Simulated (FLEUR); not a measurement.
# CdSe (F-43m) in FLEUR: further runs, part 2 of 2

FLEUR MaX-R8.1 (later development tree). The steps go on from the part before.

## 4. Equation of state, LDA (Perdew-Zunger), 27.78 Å³/atom (volume scaled by 0.96)

Changes to inp.xml since step 3:

```diff
@@ -24,3 +24,3 @@
       <xi:include xmlns:xi="http://www.w3.org/2001/XInclude" href="sym.xml"> </xi:include>
-      <bulkLattice scale="0.9795861087">
+      <bulkLattice scale="0.9864848297">
          <bravaisMatrix>
```

The run is started by

```console
inpgen -f crystal.txt -profile fastHighL
# inp.xml edited to the form shown
fleur_MPI
```

Wall time 59 s (1 thread of Arm Neoverse V1, shared host); peak memory 0.09 GiB.

Results (log left out):

| Item | Value |
| --- | --- |
| Free energy | -218184.3821 eV |
| Band gap on the k mesh | 0.35 eV, direct |
| Valence electrons inside the program's atomic spheres | Cd 18.33; Se 13.49 (radii Cd 2.44, Se 2.07 bohr) |

Caveat: the plane-wave cutoff is short for the semicore states, which can make moduli rough.

## 5. Equation of state, LDA (Perdew-Zunger), 28.94 Å³/atom

Changes to inp.xml since step 4:

```diff
@@ -24,3 +24,3 @@
       <xi:include xmlns:xi="http://www.w3.org/2001/XInclude" href="sym.xml"> </xi:include>
-      <bulkLattice scale="0.9864848297">
+      <bulkLattice scale="1.0000000000">
          <bravaisMatrix>
```

The run is started by

```console
inpgen -f crystal.txt -profile fastHighL
# inp.xml edited to the form shown
fleur_MPI
```

Wall time 64 s (1 thread of Arm Neoverse V1, shared host); peak memory 0.09 GiB.

It converged, with:

| Item | Value |
| --- | --- |
| Free energy | -218184.3486 eV |
| Band gap on the k mesh | 0.27 eV, direct |
| Valence electrons inside the program's atomic spheres | Cd 18.30; Se 13.47 (radii Cd 2.44, Se 2.07 bohr) |

Caveat: the plane-wave cutoff is short for the semicore states, which can make moduli rough.

## 6. Equation of state, LDA (Perdew-Zunger), 30.10 Å³/atom (volume scaled by 1.04)

Changes to inp.xml since step 5:

```diff
@@ -24,3 +24,3 @@
       <xi:include xmlns:xi="http://www.w3.org/2001/XInclude" href="sym.xml"> </xi:include>
-      <bulkLattice scale="1.0000000000">
+      <bulkLattice scale="1.0131594038">
          <bravaisMatrix>
```

Potentials or basis: all-electron, FLAPW.

The run is started by

```console
inpgen -f crystal.txt -profile fastHighL
# inp.xml edited to the form shown
fleur_MPI
```

Run time: 68 s. Hardware: 1 thread of Arm Neoverse V1, shared host; peak memory 0.09 GiB.

It converged, with:

```yaml
Free_energy: -218184.2901 eV
Band_gap_on_the_k_mesh: 0.19 eV, direct
Valence_electrons_inside_the_program's_atomic_spheres: Cd 18.27; Se 13.45 (radii Cd 2.44, Se 2.07 bohr)
```

Caveat: the plane-wave cutoff is short for the semicore states, which can make moduli rough.

## 7. Equation of state, LDA (Perdew-Zunger), 30.68 Å³/atom (volume scaled by 1.06)

Changes to inp.xml since step 6:

```diff
@@ -24,3 +24,3 @@
       <xi:include xmlns:xi="http://www.w3.org/2001/XInclude" href="sym.xml"> </xi:include>
-      <bulkLattice scale="1.0131594038">
+      <bulkLattice scale="1.0196128224">
          <bravaisMatrix>
```

The run is started by

```console
inpgen -f crystal.txt -profile fastHighL
# inp.xml edited to the form shown
fleur_MPI
```

It took 70 s on 1 thread of Arm Neoverse V1, shared host; peak memory 0.09 GiB.

The run converged. Its results:

```yaml
Free_energy: -218184.2530 eV
Band_gap_on_the_k_mesh: 0.16 eV, direct
Valence_electrons_inside_the_program's_atomic_spheres: Cd 18.26; Se 13.45 (radii Cd 2.44, Se 2.07 bohr)
```

Caveat: the plane-wave cutoff is short for the semicore states, which can make moduli rough.

## 8. Equation of state, LDA (Perdew-Zunger)

Potentials or basis: all-electron, FLAPW.

No new run: the results of the series are fitted here.

What came out:

- Equilibrium volume: 27.09 Å³/atom (rough: see the caveat)
- Bulk modulus: 55 GPa (rough)

Energy against volume, from the lowest point:
```tsv
volume (Å³/atom)	energy (meV/atom)
27.206	0.00
27.784	2.88
28.942	19.66
30.100	48.89
30.679	67.46
```

Caveat: the minimum lies near or beyond the end of the volumes run; the plane-wave cutoff is short for the semicore states, which can make moduli rough.
